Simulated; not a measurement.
LaSb:

```
La Sb
1.0
     0.00000    3.24500    3.24500
     3.24500    0.00000    3.24500
     3.24500    3.24500    0.00000
La Sb
1 1
Cartesian
  0.0000 0.0000 0.0000
  3.2450 3.2450 3.2450
```

```yaml
Program: an electronic-structure code
Task: relaxation of cell and atoms
Functional: B3LYP
Potentials_or_basis: built-in PAW
Cutoff: "420 eV (not typed: the program's choice for these potentials)"
k_mesh: 4 × 4 × 4
Occupations: fermi-dirac, width 0.05 eV
Spin: no spin polarisation
```

At the start: volume 34.17 Å³/atom.

Task: How do energy, volume and symmetry change on relaxing?

Result: It ends after 4 steps and the volume is 36.78 Å³/atom (+7.6 %); space group Fm-3m (No. 225, to 0.05 Å).

The path:
```tsv
step	energy change (eV)	largest force (eV/Å)	volume (Å³)
1	0.0000	0.0000	68.34
2	-0.0360	0.0000	76.42
3	-0.0537	0.0000	73.56
4	-0.0543	0.0000	73.56
```

Final structure:
```
CELL_PARAMETERS angstrom
0.00000 3.32562 3.32562
3.32562 0.00000 3.32562
3.32562 3.32562 0.00000
ATOMIC_POSITIONS crystal
La 0.00000 0.00000 0.00000
Sb 0.50000 0.50000 0.50000
```

Caveat: the magnetic or orbital state may not be the lowest; the plane-wave basis is chosen anew once the cell has moved, so the energies of steps on either side of that aren't comparable; the PAW data sets come from PBE, with cores solved anew for the run's functional, which leaves a small shift of forces and pressure.

Time and hardware: the B3LYP cell relaxation behind this (2 atoms in its input) needed 46 s on 2 threads of AMD EPYC 9R14 (Zen 4), with a peak memory of 1 GiB. Command: `dft run input.yaml --threads 2 --pin off --max-ram 5632MiB --backend cpu --events-out ev --progress --plain --runs-dir out`. The host was shared with other jobs. The program was a development build.
